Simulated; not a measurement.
Na3AlP2H2O9: Electric field gradients

The cell is a Materials Project structure (computed, not necessarily an observed phase), taken as it stands.

```
Na Al H P O
1.0
     7.71811   -3.55803    0.00000
     7.71811    3.55803    0.00000
    -0.82580    0.00000    7.09149
Na Al H P O
6 2 4 4 18
Direct
  0.23489 0.76511 0.00000
  0.76511 0.23489 0.00000
  0.61023 0.61023 0.70927
  0.38976 0.38976 0.29073
  0.50000 0.00000 0.50000
  0.00000 0.50000 0.50000
  0.50000 0.00000 0.00000
  0.00000 0.50000 0.00000
  0.06247 0.06247 0.40376
  0.93753 0.93753 0.59624
  0.19319 0.19319 0.17522
  0.80681 0.80681 0.82478
  0.37711 0.37711 0.77416
  0.62289 0.62289 0.22584
  0.11977 0.11977 0.70997
  0.88023 0.88023 0.29003
  0.47645 0.47645 0.78732
  0.52355 0.52355 0.21268
  0.33359 0.33359 0.56975
  0.66641 0.66641 0.43025
  0.52762 0.16830 0.88081
  0.16830 0.52762 0.88081
  0.47238 0.83170 0.11919
  0.83170 0.47238 0.11919
  0.35052 0.99027 0.77660
  0.99027 0.35052 0.77660
  0.64948 0.00973 0.22340
  0.00973 0.64948 0.22340
  0.02587 0.02587 0.75855
  0.97413 0.97413 0.24145
  0.12096 0.12096 0.48423
  0.87904 0.87904 0.51577
  0.24343 0.24343 0.10492
  0.75657 0.75657 0.89508
```

Atoms are numbered from 1 in the order listed; like atoms form one site, named after its first atom.

Level of theory: DFT, r2SCAN, plane waves and PAW, scalar-relativistic, 500 eV cutoff, Γ-centred 4×4×3 k-points, Fermi–Dirac smearing 0.02 eV.

V_zz is the principal component of the electric field gradient with the largest magnitude, η = (V_xx − V_yy)/V_zz and C_Q = eQV_zz/h. Directions are in the Cartesian axes of the cell vectors above, for the atom listed; none is given where the gradient is under 0.02 or η is above 0.95.

Task: What field gradients does the calculation give at each kind of site?

Result: 

```
site  first atom                                                          first shell  V_zz (10²¹ V/m²)     η  direction of V_zz (x, y, z)
 Na1           1                                                   6 O at 2.42–2.48 Å              0.60  0.06              0.94 0.00 -0.34
 Na3           3                                                   5 O at 2.20–2.48 Å             -1.61  0.07              0.91 0.00 -0.41
 Na5           5                               6 O at 2.22–2.66 Å; also 2 O at 3.00 Å             -2.67  0.63               0.56 0.79 0.26
  Al           7                                                   6 O at 1.89–1.96 Å              1.44  0.67              0.54 -0.16 0.83
  H9           9                                    1 O at 1.01 Å; also 1 O at 1.68 Å              2.47  0.15               0.83 0.00 0.55
 H11          11                                                        1 O at 0.97 Å              4.10  0.05              0.86 0.00 -0.52
 P13          13                                                   4 O at 1.53–1.58 Å              3.00  0.89               0.00 1.00 0.00
 P15          15                                                   4 O at 1.53–1.61 Å              3.42  0.73              -0.08 0.00 1.00
 O17          17                                   1 P at 1.53 Å, 3 Na at 2.20–2.42 Å              8.68  0.15               1.00 0.00 0.05
 O19          19                                   1 P at 1.53 Å, 3 Na at 2.22–2.26 Å              8.78  0.01               0.31 0.00 0.95
 O21          21  1 P at 1.58 Å, 1 Al at 1.89 Å, angle 136°; also 3 Na at 2.48–3.19 Å              9.98  0.24              0.45 0.75 -0.49
 O25          25  1 P at 1.55 Å, 1 Al at 1.96 Å, angle 135°; also 3 Na at 2.48–3.25 Å             10.01  0.24             -0.50 0.78 -0.38
 O29          29                    1 P at 1.53 Å; also 1 H at 1.68 Å, 2 Na at 2.47 Å              8.65  0.42              0.98 0.00 -0.19
 O31          31        1 H at 1.01 Å, 1 P at 1.61 Å, angle 117°; also 2 Na at 2.66 Å             12.22  0.86               0.41 0.00 0.91
 O33          33              1 H at 0.97 Å, 2 Al at 1.94 Å; also 3 Na at 2.48–3.33 Å             12.18  0.66              0.83 0.00 -0.56
```

At H9 and H11 V_zz points along its bond to O (within 1°) in each case. At O17 and O19 V_zz points along its shortest bond, to P (within 2°) in each case. At O21 and O25 V_zz points along the shorter of its two bonds, to P (within 8°) in each case.

At this cell the principal stresses reach 5 GPa in size with r2SCAN, which can matter for small gradients. The largest force is 0.6 eV/Å, so the atoms aren't at the calculated equilibrium and relaxing them would move these values. With these PAW files V_zz is typically within 2 to 3 % of all-electron values, but misses above 10 % occur on Al.

Time and hardware: the run behind this (34 atoms in its input) needed 3.5 min (wall time) on one thread of Arm Neoverse V2. Command: `dft run input.yaml --threads 1 --pin off --max-ram 2560MiB --backend cpu --events-out ev --progress --plain --runs-dir out`. The host was shared with other jobs. The program was a development build.
